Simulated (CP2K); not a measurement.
**YS under changes of volume**

One of the cells (20.653 Å³/atom); the others are scaled copies at fixed shape and fractional positions:

```xyz
2
Lattice="3.8801 0.0000 0.0000 1.9401 3.3603 0.0000 1.9401 1.1201 3.1681" Properties=species:S:1:pos:R:3 pbc="T T T"
Y     3.8801    2.2402    1.5840
S     0.0000    0.0000    0.0000
```

```yaml
Program: CP2K 2026.2
Functional: PBE
Potentials_or_basis: POTENTIAL_UZH Y GTH-PBE-q11, S GTH-PBE-q6; TZVP-MOLOPT-PBE-GTH basis
Density_cutoff: 6123 eV
k_mesh: 8 × 8 × 8
Occupations: fermi-dirac, width 0.05 eV
Spin: no spin polarisation
```

```tsv
volume (Å³/atom)	energy over the lowest point (meV/atom)	pressure (GPa)
19.414	?	?
19.827	27.52	7.1
20.240	12.50	4.6
20.653	3.53	2.4
21.066	0.00	0.4
21.479	1.37	-1.4
21.892	7.14	-3.0
```

Task: What does the run at 19.414 Å³/atom give?

Result: Energy over the lowest point 49.25 meV/atom; pressure 9.8 GPa.

Worked out: A Birch-Murnaghan fit of order 3 (a polynomial in V^(-2/3)) to the other rows has its minimum at 21.15 Å³/atom with B0 = V·E''(V) = 95 GPa and B' = 4.4. It gives 49.28 meV/atom at 19.414 Å³/atom, against the run's 49.25, and -dE/dV = 9.8 GPa, against 9.8.

Energies are extrapolated to zero smearing.

Caveats: the basis of atomic orbitals isn't converged, which shifts pressures, moduli and gaps.

Run times: 7 timed runs behind this (PBE single point; inputs of 2 atoms) took 63 s to 1.8 min of wall time each (median 78 s), on one thread of Intel Xeon Platinum 8488C (Sapphire Rapids). Launch command: `OMP_NUM_THREADS=1 cp2k.psmp -i ys_eos.inp -o ys_eos.out`. The hosts were shared with other jobs.
